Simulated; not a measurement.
A run of the program:

File input.yaml:

```yaml
crystal:
  lattice:
    - [3.127251, 0.0, 0.0]
    - [0.0, 4.935192, 0.0]
    - [0.0, 0.0, 5.196337]
  atoms:
    - { symbol: Si, position: [0.503571, -0.008624, 0.156544] }
    - { symbol: Mg, position: [0.500669, 0.502486, 0.82933] }
    - { symbol: Mg, position: [-0.001681, 0.50377, 0.326572] }
    - { symbol: Mg, position: [0.0066, -0.002863, 0.674547] }
kpoints:
  mp_grid: { grid: [9, 6, 5] }
scf:
  occupations: { method: fermi_dirac, width: 0.05 }
hamiltonian:
  xc: pbesol
  pseudopotentials: { kind: all_electron, lapw: { basis_error: 0.001 } }
output:
  forces: true
  stress: true
  eigenvalues: true
  populations: true
```

Potentials or basis: all-electron LAPW, scalar-relativistic.

Launch:

```sh
$ dft run input.yaml --threads 2 --pin off --max-ram 8192MiB --backend cpu --events-out ev --progress --plain --runs-dir out
```

Hardware: 2 threads of Arm Neoverse V2 (shared host).

Problem. Estimate the wall time of this run.

Solution. Run time: 24 s on 2 threads of Arm Neoverse V2, on a shared host, peak memory 0.46 GiB. Counts: scf iterations 9, plane waves 265, k points 136, bands 26.
